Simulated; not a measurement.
**Au2S under pressure: fit and missing row**

Au2S, Pn-3m, a = 5.237 Å. The structure is a COD entry; whether it is the stable form wasn't checked. The program: PBEsol, PAW, 420 eV, Γ-centred 6×6×6 mesh on 6 atoms, Gaussian smearing 0.02 eV; no spin polarisation. Cell and atoms are relaxed at each pressure, and no other structure is tried, so the rows at high pressure may lie past a change of phase.

```
V (Å³/atom) P (GPa)
     18.548    39.92
     20.365    19.99
          ?    10.00
     22.697     4.97
     23.386     2.01
     23.936    -0.01
     24.549    -1.95
```

**Question.** Take V0 = 23.936 Å³/atom, count pressures from its P0 = -0.01 GPa, fit the third-order Birch–Murnaghan form to the other rows, and predict the missing volume.

**Answer.** With the Eulerian strain f = ½[(V0/V)^(2/3) − 1] and y = (P − P0)/[3f(1 + 2f)^(5/2)], the form is the line y = B0 + 1.5 B0 (B0′ − 4) f. Rows (f, y): 0.09266, 93.9; 0.05686, 89.6; 0.01803, 84.3; 0.00781, 82.9; -0.00836, 80.7. Means f = 0.03340, y = 86.280; Σ(Δf)² = 0.006697, ΣΔfΔy = 0.8794; the slope is their ratio. y = 81.89 + 131.3 f GPa, so B0 = 81.9 GPa and B0′ = 4 + 2 × (131.3)/(3 × 81.89) = 5.07. P = 10.00 GPa is met at f = 0.03299 (y = 86.22), so V = V0 (1 + 2f)^(−3/2) = 21.749 Å³/atom. The run gave 21.753 Å³/atom, so the fit is 0.004 Å³/atom too low, within twice the rms miss on the fitted rows (0.003 Å³/atom).

Spin–orbit coupling is left out, which can shift energies with elements as heavy as these.

Cost: 13 of the runs behind this (inputs of 6 atoms) took 14 to 24 s of wall time each (median 20 s), on one thread of Arm Neoverse V2. Among them: PBEsol cell relaxation, 24 s. Launch command: `dft run input.yaml --threads 1 --pin off --max-ram 2560MiB --backend cpu --events-out ev --progress --plain --runs-dir out`. The hosts were shared, and the program was a development build.
